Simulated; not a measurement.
## How fast does As move in GaP?

Computed with DFT PBE, scalar-relativistic, plane waves, PAW. Settings: 420 eV cutoff, 2×3×3 k-mesh, shifted by half a step, Gaussian smearing of 0.02 eV, no spin polarisation.

Host crystal, relaxed:

```cif
data_structure
_symmetry_space_group_name_H-M 'P 1'
_symmetry_Int_Tables_number 1
_cell_length_a 3.8811
_cell_length_b 3.8811
_cell_length_c 6.3938
_cell_angle_alpha 90.000
_cell_angle_beta 90.000
_cell_angle_gamma 120.000
_cell_volume 83.41
loop_
_atom_site_label
_atom_site_type_symbol
_atom_site_fract_x
_atom_site_fract_y
_atom_site_fract_z
_atom_site_occupancy
Ga1 Ga 0.66667 0.33333 0.49995 1
Ga2 Ga 0.33333 0.66667 0.99995 1
P1 P 0.66667 0.33333 0.87405 1
P2 P 0.33333 0.66667 0.37405 1
```

In a supercell of 12 host sites, As trades places with a neighbouring P vacancy, moving 3.88 Å. Climbing-image nudged elastic band at fixed cell; the order of the saddle wasn't checked, and the small cell leaves errors of about a tenth of an eV.

A cell with an odd number of electrons and no spin polarisation is a metal by construction and may be lower with spin.

| image | path (Å) | E − E(0) (eV) |
| --- | --- | --- |
| 0 | 0.00 | 0.000 |
| 1 | 0.75 | 0.194 |
| 2 | 1.50 | 0.996 |
| 3 | 2.25 | 1.354 |
| 4 | 3.23 | 1.054 |
| 5 | 4.21 | 0.501 |
| 6 | 5.18 | 0.000 |

Task: What are the barriers forward and back, and what attempt frequency does the shape suggest?

Result: Forward 1.35 eV, back 1.35 eV, the ends being level. For a sinusoidal profile E_b sin²(πx/l), with the As atom alone moving, ν = (1/l)√(E_b/2m) = 2.4×10¹² s⁻¹, within an order of magnitude of the customary 10¹³ s⁻¹; a true prefactor needs the vibrations at the minimum and at the saddle.

Task: With ν = 10¹³ s⁻¹, how often does the exchange happen at 300, 600 and 1000 K once atom and vacancy are neighbours, taking the host as solid throughout? Does that give the diffusivity?

Result: k = ν exp(−E_b/k_BT):
```tsv
T (K)	k (1/s)	wait (s)
300	1.8×10⁻¹⁰	5.6×10⁹
600	42	0.024
1000	1.5×10⁶	6.7×10⁻⁷
```

No. The atom can jump only when a vacancy is beside it, so where vacancies are thermal the activation energy of diffusion adds the vacancy's formation energy less any binding to As; where doping, quenching or off-stoichiometry fixes their number, it doesn't. And repeated exchanges only swap the two back and forth: As gets on when the vacancy moves round it by other jumps, which the correlation factor counts. An error of 0.1 eV in the barrier changes k by a factor of 48 at 300 K and 3.2 at 1000 K.

Cost: 4 timed runs behind this (inputs of 2 to 11 atoms) took 5.6 s to 5.3 min of wall time each, on 1 to 4 threads of Intel Xeon 6975P-C (Granite Rapids), where recorded. For example: PBE path search, 5.3 min on 4 threads. Launch command of the longest: `dft run input.yaml --threads 4 --pin off --max-ram 8192MiB --backend cpu --events-out ev --progress --plain --runs-dir out`. Some machines were shared with other jobs. The program was a development build.
